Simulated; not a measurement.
InHg, DFT, PBE, all-electron PAW with datasets made for the crystal, scalar-relativistic, run on 1 thread of Arm Neoverse V1 on a shared host.

The cell is COD entry 2106113, as deposited and not checked against the literature; nothing was relaxed. The listed cell was then made from it by scaling, straining or moving an atom.

Command: `dft run input.yaml --threads 1 --pin off --max-ram 2048MiB --backend cpu --events-out ev --progress --plain --runs-dir out`

```yaml
crystal:
  lattice:
    - [1.761863456, 1.0172123406, 4.3300074577]
    - [-1.761863456, 1.0172123406, 4.3300074577]
    - [0.0, -2.0344246812, 4.3300074577]
  atoms:
    - { symbol: In, position: [0.5, 0.5, 0.5] }
    - { symbol: Hg, position: [0.0, 0.0, 0.0] }
kpoints:
  mp_grid: { grid: [11, 11, 11] }
scf:
  occupations: { method: fermi_dirac, width: 0.05 }
hamiltonian:
  xc: pbe
  pseudopotentials: { kind: all_electron, datasets: crystal }
output:
  forces: true
  stress: true
  eigenvalues: true
  efg: { contact_densities: true }
```

Question: How large is the problem that the program sets up?

Answer: 146 irreducible k-points, 437 plane waves at Γ, 17 bands.

Question: About how long does it take, and how much memory does it use?

Answer: 21 s of wall time for 9 SCF iterations, with a peak of 0.61 GiB. Times on shared machines scatter by tens of per cent.

Question: And the same cell and mesh by LAPW (all electrons), asked for forces, stress, eigenvalues, on the same hardware?

Answer: 49 s, peak memory 0.66 GiB.

Question: And the same cell and mesh by PAW (frozen-core files), asked for forces, stress, eigenvalues, efg, on the same hardware?

Answer: 9.7 s, peak memory 0.47 GiB.
